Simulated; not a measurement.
W:

```
W
1.0
     0.00000    2.03000    2.03000
     2.03000    0.00000    2.03000
     2.03000    2.03000    0.00000
W
1
Direct
  0.00000 0.00000 0.00000
```

This isn't the form of W at room conditions, which is bcc.

Base run:

* Program: an electronic-structure code
* Functional: r2SCAN
* Potentials or basis: all-electron LAPW, scalar-relativistic
* Cutoff: 253 eV
* Density cutoff: 1012 eV
* Basis error allowed: 0.001 eV/atom
* k mesh: 11 × 11 × 11
* Occupations: fermi-dirac, width 0.05 eV
* Spin: no spin polarisation

Its results: pressure -9.3 GPa.

Q: The run is repeated on the same cell with these changes: functional from r2SCAN to PBEsol. What comes out?

A: Pressure -12.6 GPa.

Not every run made on this cell is shown here.

Run times: of two timed runs behind this, the shorter needed 8.3 s of wall time and the longer 13 s, on one thread of AMD EPYC 7R43 (Zen 3) or Intel Xeon Platinum 8488C (Sapphire Rapids). Shared hosts; development build.
